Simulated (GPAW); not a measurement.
Crystal: BaH2.

```
Ba H
1.0
     4.46203    0.00000    0.00000
    -2.23101    3.86423    0.00000
     0.00000    0.00000    6.05529
Ba H
2 4
Cartesian
  0.0000 2.5762 1.5138
  2.2310 1.2881 4.5415
  0.0000 0.0000 0.0000
  0.0000 0.0000 3.0276
  2.2310 1.2881 1.5138
  0.0000 2.5762 4.5415
```

The cell comes from a database or a generator and needn't be the stable form of this composition.

- Program: GPAW 26.7.0
- Task: relaxation of cell and atoms
- Functional: PBEsol
- Potentials or basis: PAW data sets generated in the run's folder for this functional
- Cutoff: 600 eV
- Basis: pw
- k mesh: 5 × 5 × 3
- Occupations: fermi-dirac, width 0.05 eV
- Spin: no spin polarisation

At the start: pressure -2.0 GPa; volume 17.40 Å³/atom.

Where does the relaxation end?

Over 9 steps the energy falls by 6.7 meV/atom and the volume is 16.36 Å³/atom (-6.0 %); space group P6_3/mmc (No. 194, to 0.05 Å).

The path:
```csv
step,energy change (eV),largest force (eV/Å),pressure (GPa),volume (Å³)
1,0.0000,0.0000,-1.95,104.41
2,-0.0018,0.0000,-1.91,104.25
3,-0.0347,0.0000,0.12,98.24
4,-0.0350,0.0000,0.00,98.55
5,-0.0353,0.0000,-0.05,98.67
6,-0.0364,0.0000,-0.22,98.99
7,-0.0379,0.0000,-0.33,99.08
8,-0.0394,0.0000,-0.30,98.72
9,-0.0399,0.0000,-0.14,98.14
```

Final structure:
```xyz
6
Lattice="4.4066 0.0000 0.0000 -2.2033 3.8163 0.0000 0.0000 0.0000 5.8356" Properties=species:S:1:pos:R:3 pbc="T T T"
Ba    0.0000    2.5442    1.4589
Ba    2.2033    1.2721    4.3767
H     0.0000    0.0000    0.0000
H     0.0000    0.0000    2.9178
H     2.2033    1.2721    1.4589
H     0.0000    2.5442    4.3768
```

Caveat: the real-space grid changes only in steps as the cell moves.

Timing: the PBEsol cell relaxation behind this (6 atoms in its input) took 6 min of wall time on one thread of Intel Xeon at 2.5 GHz (Skylake/Cascade Lake). The host was shared, so the time is rough.
